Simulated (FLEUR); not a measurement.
# MnSe under changes of volume

One of the cells (24.642 Å³/atom); the others are scaled copies at fixed shape and fractional positions:

```
Se Mn
1.0
     0.00000    2.91000    2.91000
     2.91000    0.00000    2.91000
     2.91000    2.91000    0.00000
Se Mn
1 1
Direct
  0.75000 0.75000 0.75000
  0.00000 0.00000 0.00000
```

* Program: FLEUR MaX-R8.1 (later development tree)
* Functional: Wu-Cohen GGA
* Potentials or basis: all-electron
* Basis: FLAPW
* Kmax: 4.58 1/bohr
* k mesh: 8 × 8 × 8
* Occupations: fermi-dirac, width 0.05 eV
* Spin: collinear spin, ferromagnetic start
* Starting moments: [0.0, 4.0] μB

```tsv
volume (Å³/atom)	energy over the lowest point (meV/atom)	moment (μB per cell)
23.164	11.98	4.70
23.656	?	?
24.642	0.00	4.87
25.628	5.99	4.94
26.121	12.06	4.97
```

What does the run at 23.656 Å³/atom give?

Energy over the lowest point 5.53 meV/atom; moment 4.78 μB per cell.

Worked out: A Birch-Murnaghan fit of order 2 (a polynomial in V^(-2/3)) to the other rows has its minimum at 24.56 Å³/atom with B0 = V·E''(V) = 44 GPa. It gives 4.88 meV/atom at 23.656 Å³/atom, against the run's 5.53. A parabola through the other rows of the moment, of slope 0.121 μB per Å³/atom there, gives 4.76 μB, against the run's 4.78.

Energies are extrapolated to zero smearing.

Caveats: a cell with one magnetic atom can't hold antiferromagnetic order, which such compounds often take.

Run times: 5 timed runs behind this (inputs of 2 atoms) took 4.3 to 5 min of wall time each (median 4.6 min), on one thread of Arm Neoverse V1. Launch command: `inpgen -f crystal.txt -profile fastHighL; fleur_MPI`. The hosts were shared with other jobs.
